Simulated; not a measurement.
Set up this calculation, as the native input.

| Property | Result |
| --- | --- |
| Task | relaxation of cell and atoms |
| Functional | PBEsol |
| Potentials or basis | built-in PAW |
| Cutoff | 420 eV (not typed: the program's choice for these potentials) |
| k mesh | 8 × 8 × 7 |
| Occupations | fermi-dirac, width 0.05 eV |
| Spin | no spin polarisation |

YSi2:

```xyz
3
Lattice="3.8500 0.0000 0.0000 -1.9250 3.3342 0.0000 0.0000 0.0000 4.1400" Properties=species:S:1:pos:R:3 pbc="T T T"
Y     0.0000    0.0000    0.0000
Si    1.9250    1.1114    2.0700
Si    0.0000    2.2228    2.0700
```

One way to write it, as run:

input.yaml

```yaml
crystal:
  lattice:
    - [3.85, 0.0, 0.0]
    - [-1.925, 3.3341978046, 0.0]
    - [0.0, 0.0, 4.14]
  atoms:
    - { symbol: "Y", position: [0.0, 0.0, 0.0] }
    - { symbol: Si, position: [0.6666666667, 0.3333333333, 0.5] }
    - { symbol: Si, position: [0.3333333333, 0.6666666667, 0.5] }
hamiltonian:
  xc: pbesol
  pseudopotentials: { kind: paw }
kpoints:
  mp_grid: { grid: [8, 8, 7] }
scf:
  occupations: { method: fermi_dirac, width: 0.05 }
output:
  forces: true
  stress: true
  eigenvalues: true
relax:
  f_tol: 0.01
  max_steps: 40
  cell: { stress_tol: 0.05 }
```

Potentials or basis: built-in PAW.

Launch:

```bash
$ dft run input.yaml --threads 2 --pin off --max-ram 5632MiB --backend cpu --events-out ev --progress --plain --runs-dir out
```

Results of the run:

| Quantity | Value |
| --- | --- |
| Relaxed volume | 18.54 Å³/atom |
| Relaxed cell | a = 4.064 Å, b = 4.064 Å, c = 3.887 Å, α = 90.00°, β = 90.00°, γ = 120.00° |
| Space group after relaxing (to 0.05 Å) | P6/mmm (No. 191) |
| Energy gained by relaxing | 76.1 meV/atom |
| Ionic steps | 8 |
| Pressure after relaxing | 0.0 GPa |
| Band gap on the k mesh | none (metal or under the smearing width) |

Caveat: the plane-wave basis is chosen anew once the cell has moved, so the energies of steps on either side of that aren't comparable; the PAW data sets come from PBE, with cores solved anew for the run's functional, which leaves a small shift of forces and pressure.

Run time: 9.9 s on 2 threads of Arm Neoverse V1, on a shared host, peak memory 0.34 GiB.
